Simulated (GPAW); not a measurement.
# GaN (P6_3mc) in GPAW: notebook

One crystal, GaN, is run at these levels: AM05, PBEsol; tasks: relaxation of cell and atoms, single point.

Program: GPAW 26.7.0. These are calculated values, not measurements. Logs are shortened: lines on timing, memory, paths and dates and some standing lists are left out, and cuts for length are marked. The log counts tension as positive stress, the text compression.

## (1) The structure

The structure is hexagonal, space group P6_3mc (No. 186). Conventional cell: a = 3.180 Å, b = 3.180 Å, c = 5.166 Å, α = 90.00°, β = 90.00°, γ = 120.00°. Ga (site symmetry 3m) has 4 N at 1.94 to 1.95 Å as nearest neighbours. Around N (site symmetry 3m) lie 4 Ga at 1.94 to 1.95 Å.

## (2) Relaxation of cell and atoms, AM05

Input file run.py:

```python
from ase.filters import FrechetCellFilter
from ase.io import read, write
from ase.optimize import LBFGS
from gpaw import GPAW, PW, setup_paths

setup_paths.insert(0, '.')

atoms = read('POSCAR')

calc = GPAW(mode=PW(800),
            xc='AM05',
            kpts={'size': (7, 7, 4), 'gamma': True},
            occupations={'name': 'fermi-dirac', 'width': 0.05},
            nbands=18,
            convergence={'density': 1e-06, 'energy': 1e-06, 'eigenstates': 1e-10},
            maxiter=150,
            txt='gpaw.txt')
atoms.calc = calc
opt = LBFGS(FrechetCellFilter(atoms), trajectory='relax.traj', logfile='-')
done = opt.run(fmax=0.02, steps=100)
calc.write('gs.gpw')
write('result.traj', atoms)
print('Converged:', done)
print('Cell:', atoms.cell.cellpar().round(4))
print('Volume:', round(atoms.get_volume(), 4))
print(atoms.get_scaled_positions().round(5))
```

Input file POSCAR:

```
GaN
1.0
    3.1800000000      0.0000000000      0.0000000000
   -1.5900000000      2.7539607840      0.0000000000
    0.0000000000      0.0000000000      5.1660000000
Ga N
2 2
Direct
    0.6666666667      0.3333333333      0.5000000000
    0.3333333333      0.6666666667      0.0000000000
    0.6666666667      0.3333333333      0.8750000000
    0.3333333333      0.6666666667      0.3750000000
```

Potentials or basis: PAW data sets generated in the run's folder for this functional, pw.

Run with:

```console
> gpaw-setup -f AM05 Ga N
> OMP_NUM_THREADS=1 python run.py
```

gpaw.txt:

```text
__  _  _
 | _ |_)|_||  |
 |__||  | ||/\| - 26.7.0

Input parameters:
  mode=PW(ecut=800.0),
  convergence={'density': 1e-06, 'energy': 1e-06, 'eigenstates': 1e-10},
  kpts=MonkhorstPack(size=(7, 7, 4), gamma=True),
  maxiter=150,
  nbands=18,
  occupations=Occupations(name='fermi-dirac', width=0.05),
  xc=XC(name='AM05')

Diagonalizing LCAO Hamiltonian
Converting LCAO to pw mode

           N

           Ga
        N

        Ga

Atoms  # Å, Bohr magnetons
|   | symbol |         x |        y |        z |    initial magnetic moments |
|---|--------|-----------|----------|----------|-----------------------------|
| 0 |     Ga |  1.590000 | 0.917987 | 2.583000 | ( 0.0000,  0.0000,  0.0000) |
| 1 |     Ga | -0.000000 | 1.835974 | 0.000000 | ( 0.0000,  0.0000,  0.0000) |
| 2 |      N |  1.590000 | 0.917987 | 4.520250 | ( 0.0000,  0.0000,  0.0000) |
| 3 |      N | -0.000000 | 1.835974 | 1.937250 | ( 0.0000,  0.0000,  0.0000) |

Unit cell  # Å
| periodic |         x |        y |        z |  lengths |     angles |
|----------|-----------|----------|----------|----------|------------|
|      yes |  3.180000 | 0.000000 | 0.000000 | 3.180000 |  90.000000 |
|      yes | -1.590000 | 2.753961 | 0.000000 | 3.180000 |  90.000000 |
|      yes |  0.000000 | 0.000000 | 5.166000 | 5.166000 | 120.000000 |

Number of symmetries: 6
Symmetry operations  # r_c * U_cc + t_c -> r_c
|   | kind |            matrix            |
|---|------|------------------------------|
| 0 |  σ   |  1, 1, 0,  0,-1, 0,  0, 0, 1 |
| 1 |  E   |  1, 0, 0,  0, 1, 0,  0, 0, 1 |
| 2 |  C3  |  0, 1, 0, -1,-1, 0,  0, 0, 1 |
| 3 |  σ   |  0,-1, 0, -1, 0, 0,  0, 0, 1 |
| 4 |  σ   | -1, 0, 0,  1, 1, 0,  0, 0, 1 |
| 5 |  C3  | -1,-1, 0,  1, 0, 0,  0, 0, 1 |
[... 194 lines left out ...]
Forces  # eV/Ang
|        x |        y |        z |
|----------|----------|----------|
| -0.00000 |  0.00000 | -0.18070 |  # Ga   0
| -0.00000 | -0.00000 | -0.18061 |  # Ga   1
| -0.00000 |  0.00000 |  0.18037 |  # N    2
| -0.00000 |  0.00000 |  0.18006 |  # N    3

Interpolating wave functions to new cell

           N

           Ga
        N

        Ga

Atoms  # Å, Bohr magnetons
|   | symbol |         x |        y |         z |    initial magnetic moments |
|---|--------|-----------|----------|-----------|-----------------------------|
| 0 |     Ga |  1.593535 | 0.920028 |  2.587498 | ( 0.0000,  0.0000,  0.0000) |
| 1 |     Ga | -0.000000 | 1.840055 | -0.002587 | ( 0.0000,  0.0000,  0.0000) |
| 2 |      N |  1.593535 | 0.920028 |  4.535234 | ( 0.0000,  0.0000,  0.0000) |
| 3 |      N | -0.000000 | 1.840055 |  1.945144 | ( 0.0000,  0.0000,  0.0000) |

Unit cell  # Å
| periodic |         x |         y |         z |  lengths |     angles |
|----------|-----------|-----------|-----------|----------|------------|
|      yes |  3.187070 |  0.000000 | -0.000000 | 3.187070 |  90.000000 |
|      yes | -1.593535 |  2.760083 | -0.000000 | 3.187070 |  90.000000 |
|      yes | -0.000000 | -0.000000 |  5.180172 | 5.180172 | 120.000000 |

Number of symmetries: 6
Symmetry operations  # r_c * U_cc + t_c -> r_c
|   | kind |            matrix            |
|---|------|------------------------------|
| 0 |  σ   |  1, 1, 0,  0,-1, 0,  0, 0, 1 |
| 1 |  E   |  1, 0, 0,  0, 1, 0,  0, 0, 1 |
| 2 |  C3  |  0, 1, 0, -1,-1, 0,  0, 0, 1 |
| 3 |  σ   |  0,-1, 0, -1, 0, 0,  0, 0, 1 |
| 4 |  σ   | -1, 0, 0,  1, 1, 0,  0, 0, 1 |
| 5 |  C3  | -1,-1, 0,  1, 0, 0,  0, 0, 1 |
[... 192 lines left out ...]
Forces  # eV/Ang
|        x |        y |        z |
|----------|----------|----------|
| -0.00000 |  0.00000 | -0.08671 |  # Ga   0
| -0.00000 | -0.00000 | -0.08669 |  # Ga   1
| -0.00000 |  0.00000 |  0.08639 |  # N    2
|  0.00000 |  0.00000 |  0.08615 |  # N    3

Interpolating wave functions to new cell

           N

        N  Ga

        Ga

Atoms  # Å, Bohr magnetons
|   | symbol |         x |        y |         z |    initial magnetic moments |
|---|--------|-----------|----------|-----------|-----------------------------|
| 0 |     Ga |  1.608979 | 0.928945 |  2.608976 | ( 0.0000,  0.0000,  0.0000) |
| 1 |     Ga | -0.000000 | 1.857889 | -0.009282 | ( 0.0000,  0.0000,  0.0000) |
| 2 |      N |  1.608979 | 0.928945 |  4.591213 | ( 0.0000,  0.0000,  0.0000) |
| 3 |      N | -0.000000 | 1.857889 |  1.972930 | ( 0.0000,  0.0000,  0.0000) |

Unit cell  # Å
| periodic |         x |         y |         z |  lengths |     angles |
|----------|-----------|-----------|-----------|----------|------------|
|      yes |  3.217959 | -0.000000 |  0.000000 | 3.217959 |  90.000000 |
|      yes | -1.608979 |  2.786834 | -0.000000 | 3.217959 |  90.000000 |
|      yes |  0.000000 | -0.000000 |  5.236521 | 5.236521 | 120.000000 |

Number of symmetries: 6
Symmetry operations  # r_c * U_cc + t_c -> r_c
|   | kind |            matrix            |
|---|------|------------------------------|
| 0 |  σ   |  1, 1, 0,  0,-1, 0,  0, 0, 1 |
| 1 |  E   |  1, 0, 0,  0, 1, 0,  0, 0, 1 |
| 2 |  C3  |  0, 1, 0, -1,-1, 0,  0, 0, 1 |
| 3 |  σ   |  0,-1, 0, -1, 0, 0,  0, 0, 1 |
| 4 |  σ   | -1, 0, 0,  1, 1, 0,  0, 0, 1 |
| 5 |  C3  | -1,-1, 0,  1, 0, 0,  0, 0, 1 |
[... 194 lines left out ...]
Forces  # eV/Ang
|        x |        y |        z |
|----------|----------|----------|
| -0.00000 | -0.00000 |  0.11524 |  # Ga   0
|  0.00000 | -0.00000 |  0.11517 |  # Ga   1
| -0.00000 |  0.00000 | -0.11554 |  # N    2
| -0.00000 | -0.00000 | -0.11552 |  # N    3

Interpolating wave functions to new cell

           N

        N  Ga

        Ga

Atoms  # Å, Bohr magnetons
|   | symbol |         x |        y |         z |    initial magnetic moments |
|---|--------|-----------|----------|-----------|-----------------------------|
| 0 |     Ga |  1.611419 | 0.930353 |  2.613248 | ( 0.0000,  0.0000,  0.0000) |
| 1 |     Ga | -0.000000 | 1.860707 | -0.008260 | ( 0.0000,  0.0000,  0.0000) |
| 2 |      N |  1.611419 | 0.930353 |  4.595867 | ( 0.0000,  0.0000,  0.0000) |
| 3 |      N | -0.000000 | 1.860707 |  1.974334 | ( 0.0000,  0.0000,  0.0000) |

Unit cell  # Å
| periodic |         x |         y |         z |  lengths |     angles |
|----------|-----------|-----------|-----------|----------|------------|
|      yes |  3.222839 |  0.000000 | -0.000000 | 3.222839 |  90.000000 |
|      yes | -1.611419 |  2.791060 | -0.000000 | 3.222839 |  90.000000 |
|      yes |  0.000000 | -0.000000 |  5.243019 | 5.243019 | 120.000000 |

Number of symmetries: 6
Symmetry operations  # r_c * U_cc + t_c -> r_c
|   | kind |            matrix            |
|---|------|------------------------------|
| 0 |  σ   |  1, 1, 0,  0,-1, 0,  0, 0, 1 |
| 1 |  E   |  1, 0, 0,  0, 1, 0,  0, 0, 1 |
| 2 |  C3  |  0, 1, 0, -1,-1, 0,  0, 0, 1 |
| 3 |  σ   |  0,-1, 0, -1, 0, 0,  0, 0, 1 |
| 4 |  σ   | -1, 0, 0,  1, 1, 0,  0, 0, 1 |
| 5 |  C3  | -1,-1, 0,  1, 0, 0,  0, 0, 1 |
[... 191 lines left out ...]
Forces  # eV/Ang
|        x |        y |        z |
|----------|----------|----------|
| -0.00000 |  0.00000 |  0.08267 |  # Ga   0
| -0.00000 | -0.00000 |  0.08263 |  # Ga   1
| -0.00000 |  0.00000 | -0.08299 |  # N    2
|  0.00000 | -0.00000 | -0.08293 |  # N    3

Interpolating wave functions to new cell

           N

        N  Ga

        Ga

Atoms  # Å, Bohr magnetons
|   | symbol |         x |        y |         z |    initial magnetic moments |
|---|--------|-----------|----------|-----------|-----------------------------|
| 0 |     Ga |  1.612709 | 0.931098 |  2.616075 | ( 0.0000,  0.0000,  0.0000) |
| 1 |     Ga | -0.000000 | 1.862196 | -0.006331 | ( 0.0000,  0.0000,  0.0000) |
| 2 |      N |  1.612709 | 0.931098 |  4.595498 | ( 0.0000,  0.0000,  0.0000) |
| 3 |      N | -0.000000 | 1.862196 |  1.973068 | ( 0.0000,  0.0000,  0.0000) |

Unit cell  # Å
| periodic |         x |         y |         z |  lengths |     angles |
|----------|-----------|-----------|-----------|----------|------------|
|      yes |  3.225419 |  0.000000 |  0.000000 | 3.225419 |  90.000000 |
|      yes | -1.612709 |  2.793295 | -0.000000 | 3.225419 |  90.000000 |
|      yes |  0.000000 | -0.000000 |  5.244813 | 5.244813 | 120.000000 |

Number of symmetries: 6
Symmetry operations  # r_c * U_cc + t_c -> r_c
|   | kind |            matrix            |
|---|------|------------------------------|
| 0 |  σ   |  1, 1, 0,  0,-1, 0,  0, 0, 1 |
| 1 |  E   |  1, 0, 0,  0, 1, 0,  0, 0, 1 |
| 2 |  C3  |  0, 1, 0, -1,-1, 0,  0, 0, 1 |
| 3 |  σ   |  0,-1, 0, -1, 0, 0,  0, 0, 1 |
| 4 |  σ   | -1, 0, 0,  1, 1, 0,  0, 0, 1 |
| 5 |  C3  | -1,-1, 0,  1, 0, 0,  0, 0, 1 |
[... 191 lines left out ...]
Forces  # eV/Ang
|        x |        y |        z |
|----------|----------|----------|
|  0.00000 |  0.00000 |  0.02505 |  # Ga   0
| -0.00000 |  0.00000 |  0.02505 |  # Ga   1
|  0.00000 |  0.00000 | -0.02554 |  # N    2
|  0.00000 | -0.00000 | -0.02524 |  # N    3

Interpolating wave functions to new cell

           N

        N  Ga

        Ga

Atoms  # Å, Bohr magnetons
|   | symbol |         x |        y |         z |    initial magnetic moments |
|---|--------|-----------|----------|-----------|-----------------------------|
| 0 |     Ga |  1.612700 | 0.931093 |  2.616331 | ( 0.0000,  0.0000,  0.0000) |
| 1 |     Ga | -0.000000 | 1.862185 | -0.005568 | ( 0.0000,  0.0000,  0.0000) |
| 2 |      N |  1.612700 | 0.931093 |  4.593837 | ( 0.0000,  0.0000,  0.0000) |
| 3 |      N | -0.000000 | 1.862185 |  1.971920 | ( 0.0000,  0.0000,  0.0000) |

Unit cell  # Å
| periodic |         x |         y |         z |  lengths |     angles |
|----------|-----------|-----------|-----------|----------|------------|
|      yes |  3.225400 |  0.000000 |  0.000000 | 3.225400 |  90.000000 |
|      yes | -1.612700 |  2.793278 | -0.000000 | 3.225400 |  90.000000 |
|      yes |  0.000000 | -0.000000 |  5.243798 | 5.243798 | 120.000000 |

Number of symmetries: 6
Symmetry operations  # r_c * U_cc + t_c -> r_c
|   | kind |            matrix            |
|---|------|------------------------------|
| 0 |  σ   |  1, 1, 0,  0,-1, 0,  0, 0, 1 |
| 1 |  E   |  1, 0, 0,  0, 1, 0,  0, 0, 1 |
| 2 |  C3  |  0, 1, 0, -1,-1, 0,  0, 0, 1 |
| 3 |  σ   |  0,-1, 0, -1, 0, 0,  0, 0, 1 |
| 4 |  σ   | -1, 0, 0,  1, 1, 0,  0, 0, 1 |
| 5 |  C3  | -1,-1, 0,  1, 0, 0,  0, 0, 1 |
[... 191 lines left out ...]
Forces  # eV/Ang
|        x |        y |        z |
|----------|----------|----------|
| -0.00000 |  0.00000 |  0.00213 |  # Ga   0
| -0.00000 | -0.00000 |  0.00215 |  # Ga   1
| -0.00000 |  0.00000 | -0.00246 |  # N    2
| -0.00000 |  0.00000 | -0.00252 |  # N    3

# Writing to gs.gpw (mode='')
```

It took 2.6 min on 1 thread of Arm Neoverse V1, shared host; peak memory 0.28 GiB.

Results:

```yaml
Free_energy: -25.2004 eV
Relaxed_volume: 11.81 Å³/atom
Relaxed_cell: a = 3.225 Å, b = 3.225 Å, c = 5.244 Å, α = 90.00°, β = 90.00°, γ = 120.00°
Space_group_after_relaxing_to_0.05_Å: P6_3mc (No. 186)
Energy_gained_by_relaxing: 16.5 meV/atom
Ionic_steps: 6
Pressure_after_relaxing: -0.1 GPa
Band_gap_on_the_k_mesh: 1.84 eV, direct
```

Forces on the atoms (eV/Å):
```
Ga   0.000  0.000  0.002
Ga   0.000  0.000  0.002
N    0.000  0.000 -0.002
N    0.000  0.000 -0.003
```

The path:
```csv
step,energy change (eV),largest force (eV/Å),pressure (GPa),volume (Å³)
1,0.0000,0.1807,9.49,45.24
2,-0.0206,0.0867,7.78,45.57
3,-0.0633,0.1155,1.18,46.96
4,-0.0652,0.0830,0.31,47.16
5,-0.0661,0.0255,-0.09,47.25
6,-0.0662,0.0025,-0.05,47.24
```

Final structure:
```cif
data_structure
_symmetry_space_group_name_H-M 'P 1'
_symmetry_Int_Tables_number 1
_cell_length_a 3.2254
_cell_length_b 3.2254
_cell_length_c 5.2438
_cell_angle_alpha 90.000
_cell_angle_beta 90.000
_cell_angle_gamma 120.000
_cell_volume 47.24
loop_
_atom_site_label
_atom_site_type_symbol
_atom_site_fract_x
_atom_site_fract_y
_atom_site_fract_z
_atom_site_occupancy
Ga1 Ga 0.66667 0.33333 0.49894 1
Ga2 Ga 0.33333 0.66667 0.99894 1
N1 N 0.66667 0.33333 0.87605 1
N2 N 0.33333 0.66667 0.37605 1
```

Caveat: the data sets keep Ga 3d, Li 1s and Be 1s frozen, and some such compounds lay over 1.5 % in volume off other programs; the real-space grid changes only in steps as the cell moves. Zero-point motion and thermal expansion aren't in these numbers.

## (3) Single point, PBEsol

Input file run.py:

```python
from ase.dft.bandgap import bandgap
from ase.io import read, write
from ase.units import GPa
from gpaw import GPAW, PW, setup_paths

setup_paths.insert(0, '.')

atoms = read('GaN.xyz')

calc = GPAW(mode=PW(550),
            xc='PBEsol',
            kpts={'size': (8, 8, 4), 'gamma': True},
            occupations={'name': 'fermi-dirac', 'width': 0.01},
            nbands=18,
            convergence={'density': 1e-05, 'energy': 1e-05},
            maxiter=150,
            txt='gpaw.txt')
atoms.calc = calc
energy = atoms.get_potential_energy()
forces = atoms.get_forces()
stress = atoms.get_stress()
calc.write('gs.gpw')
write('result.traj', atoms)
print(f'Energy: {energy:.6f} eV')
print('Forces (eV/A):')
print(forces.round(4))
print('Stress (GPa):', (stress / GPa).round(3))
print('Fermi level:', round(calc.get_fermi_level(), 4), 'eV')
print(f'Gap: {bandgap(calc)[0]:.4f} eV, direct: {bandgap(calc, direct=True)[0]:.4f} eV')
```

Input file GaN.xyz:

```xyz
4
Lattice="3.1800000000 0.0000000000 0.0000000000 -1.5900000000 2.7539607840 0.0000000000 0.0000000000 0.0000000000 5.1660000000" Properties=species:S:1:pos:R:3 pbc="T T T"
Ga     1.5900000002      0.9179869279      2.5830000000
Ga    -0.0000000002      1.8359738561      0.0000000000
N      1.5900000002      0.9179869279      4.5202500000
N     -0.0000000002      1.8359738561      1.9372500000
```

Potentials or basis: PAW data sets generated in the run's folder for this functional, pw.

Run with:

```console
> gpaw-setup -f PBEsol Ga N
> OMP_NUM_THREADS=1 python run.py
```

It took 16 s on 1 thread of Arm Neoverse V2, shared host; peak memory 0.15 GiB.

These settings aren't checked as converged: the numbers below hold their error.

Results:

```
Free energy            : -25.3841 eV
Pressure               : -0.5 GPa
Largest force          : 0.180 eV/Å
Band gap on the k mesh : 1.97 eV, direct
```

Caveat: the cutoff is short for stress and forces, so pressures can be off by a GPa or more; the data sets keep Ga 3d, Li 1s and Be 1s frozen, and some such compounds lay over 1.5 % in volume off other programs.
